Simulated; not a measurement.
Crystal: AcClO.

```
Ac Cl O
1.0
     4.25000    0.00000    0.00000
     0.00000    4.25000    0.00000
     0.00000    0.00000    7.08000
Ac Cl O
2 2 2
Cartesian
  2.1250 0.0000 5.8056
  0.0000 2.1250 1.2744
  2.1250 0.0000 2.5488
  0.0000 2.1250 4.5312
  2.1250 2.1250 0.0000
  0.0000 0.0000 0.0000
```

```yaml
Program: an electronic-structure code
Task: single point
Functional: PBE
Potentials_or_basis: built-in PAW earlier set
Cutoff: "590 eV (not typed: the program's choice for these potentials)"
k_mesh: 6 × 6 × 4
Occupations: fermi-dirac, width 0.05 eV
Spin: no spin polarisation
```

On this cell: pressure 1.5 GPa; largest force 0.301 eV/Å; band gap on the k mesh 4.24 eV, indirect (least direct gap 4.27 eV).

The same run follows on a disturbed copy (atoms moved at random, drawn with an rms of 0.05 Å):

```xyz
6
Lattice="4.2500 0.0000 0.0000 0.0000 4.2500 0.0000 0.0000 0.0000 7.0800" Properties=species:S:1:pos:R:3 pbc="T T T"
Ac    2.1422   -0.0428    5.8096
Ac    0.0530    2.1126    1.2816
Cl    2.1122   -0.0135    2.6016
Cl    0.0338    2.1112    4.5300
O     2.0913    2.1263   -0.0263
O    -0.0083   -0.0223   -0.0071
```

Task: What changes?

Result: The energy moves by +3.5 meV/atom; pressure 1.6 GPa; largest force 0.516 eV/Å; band gap on the k mesh 4.26 eV, indirect (least direct gap 4.30 eV).

Forces in eV/Å, atoms in the order of the input:
```
Ac  -0.084  0.222  0.027
Ac  -0.368 -0.040 -0.331
Cl   0.080  0.001  0.064
Cl  -0.089 -0.022 -0.313
O    0.347 -0.213  0.316
O    0.113  0.053  0.236
```

Stress tensor (GPa, compression positive):
```
 1.54  0.02 -0.21
 0.02  1.54 -0.30
-0.21 -0.30  1.66
```

Caveats: spin-orbit coupling is left out, which moves the levels of the heavy elements.

A k mesh can miss the band edges.

Run times: of two timed runs behind this (PBE single point; inputs of 6 atoms), the shorter took 13 s of wall time and the longer 59 s, on 2 threads of Arm Neoverse V1. Launch command: `dft run input.yaml --threads 2 --pin off --max-ram 5120MiB --backend cpu --events-out ev --progress --plain --runs-dir out`. The hosts were shared with other jobs. The program was a development build.
